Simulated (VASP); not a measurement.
LaAs under changes of volume

One of the cells (26.303 Å³/atom); the others are scaled copies at fixed shape and fractional positions:

```xyz
2
Lattice="3.9270 0.0000 0.0000 0.0000 3.9270 0.0000 0.0000 0.0000 3.4112" Properties=species:S:1:pos:R:3 pbc="T T T"
La    0.0000    0.0000    0.0000
As    1.9635    1.9635    1.7056
```

The cell comes from a database or a generator and needn't be the stable form of this composition.

```yaml
Program: VASP 6.6.1
Functional: PBE
Potentials_or_basis: VASP PAW PBE potentials, release 64 (La, As)
Cutoff: 520 eV
k_mesh: 7 × 7 × 8
Occupations: fermi-dirac, width 0.05 eV
Spin: no spin polarisation
```

```tsv
volume (Å³/atom)	energy over the lowest point (meV/atom)	pressure (GPa)
24.240	19.83	4.7
24.755	7.40	3.0
25.271	?	?
26.303	0.00	-1.3
26.818	5.97	-2.4
27.334	15.48	-3.5
```

Question: What does the run at 25.271 Å³/atom give?

Answer: Energy over the lowest point 0.28 meV/atom; pressure 1.4 GPa.

Worked out: A Birch-Murnaghan fit of order 3 (a polynomial in V^(-2/3)) to the other rows has its minimum at 25.79 Å³/atom with B0 = V·E''(V) = 67 GPa and B' = 4.1 at fixed shape and positions, which overstates the stiffness. It gives 0.27 meV/atom at 25.271 Å³/atom, against the run's 0.28, and -dE/dV = 1.4 GPa, against 1.4.

Energies are extrapolated to zero smearing.

Cost: 6 timed runs behind this (PBE equation of state; inputs of 2 atoms) took 23 to 28 s of wall time each (median 24 s), on one MPI rank of Intel Xeon 6975P-C (Granite Rapids). Launch command: `mpirun -np 1 vasp_std > vasp.out`. The hosts were shared with other jobs.
